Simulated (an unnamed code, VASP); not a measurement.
This is a calculation of As for VASP 6.6.1.

The input INCAR:

```
SYSTEM = As
PREC = Accurate
ENCUT = 600
EDIFF = 1E-6
ISMEAR = -1
SIGMA = 0.05
LREAL = .False.
LASPH = .True.
NELM = 60
ALGO = Fast
ISIF = 3
LWAVE = .False.
LCHARG = .False.
GGA = B5
ALDAX = 1.0
AGGAX = 1.0
AGGAC = 1.0
ALDAC = 0.0
IBRION = 2
NSW = 40
EDIFFG = -0.01
```

Contents of KPOINTS:

```
Automatic mesh
0
Gamma
  10 10 10
  0 0 0
```

POSCAR

```
As
1.0
    2.7036817444      0.0000000000      0.0000000000
    0.0000000000      2.7036817444      0.0000000000
    0.0000000000      0.0000000000      2.7036817444
As
1
Direct
    0.5000000000      0.5000000000      0.5000000000
```

Potentials or basis: VASP PAW PBE potentials, release 64 (As).

Launch:

```bash
$ cat potpaw_PBE.64/As/POTCAR > POTCAR
$ mpirun -np 1 vasp_std > vasp.out
```

Q: Set up the same calculation for the unnamed code. Potentials there: unnamed-code PAW.

A: As run (the cutoff follows the program's own potentials):

input.yaml

```yaml
crystal:
  lattice:
    - [2.7036817444, 0.0, 0.0]
    - [0.0, 2.7036817444, 0.0]
    - [0.0, 0.0, 2.7036817444]
  atoms:
    - { symbol: As, position: [0.5, 0.5, 0.5] }
hamiltonian:
  xc: blyp
  pseudopotentials: { kind: paw }
kpoints:
  mp_grid: { grid: [10, 10, 10] }
scf:
  occupations: { method: fermi_dirac, width: 0.05 }
output:
  forces: true
  stress: true
  eigenvalues: true
relax:
  f_tol: 0.01
  max_steps: 40
  cell: { stress_tol: 0.05 }
```

Potentials or basis: unnamed-code PAW.

Command:

```sh
$ dft run input.yaml --threads 2 --pin off --max-ram 5632MiB --backend cpu --events-out ev --progress --plain --runs-dir out
```

Both were run:

|  | VASP | unnamed code | unnamed code less VASP |
| --- | --- | --- | --- |
| gap on the k mesh at the Fermi level, each at its own relaxed structure (eV) | none | none | - |
| relaxed volume (Å³/atom) | 22.06 | 21.96 | -0.096 |
| relaxed cell length with the largest relative difference (Å) | 2.804 | 2.800 | -0.0040 |
| energy change over the relaxation (meV/atom) | -59 | -54 | +4.9 |

A gap of «none» marks a metal or a gap that the smearing closes. The two sets of potentials don't hold the same shells in valence.

Caveats: the PAW data sets were made with another functional, which shifts forces and pressure a little (VASP); the plane-wave basis is chosen anew once the cell has moved, so the energies of steps on either side of that aren't comparable (unnamed code); the PAW data sets come from PBE, with cores solved anew for the run's functional, which leaves a small shift of forces and pressure (unnamed code).

How long it took:

- unnamed code: 2.4 s of wall time on 2 threads of an Arm Neoverse V2, started by `dft run input.yaml --threads 2 --pin off --max-ram 5632MiB --backend cpu --events-out ev --progress --plain --runs-dir out`.

Each run was timed once on a host shared with other jobs, which can slow it. The unnamed code's time covers its whole relaxation, of 5 steps. The unnamed code was a development build. These times show the scale of the cost.
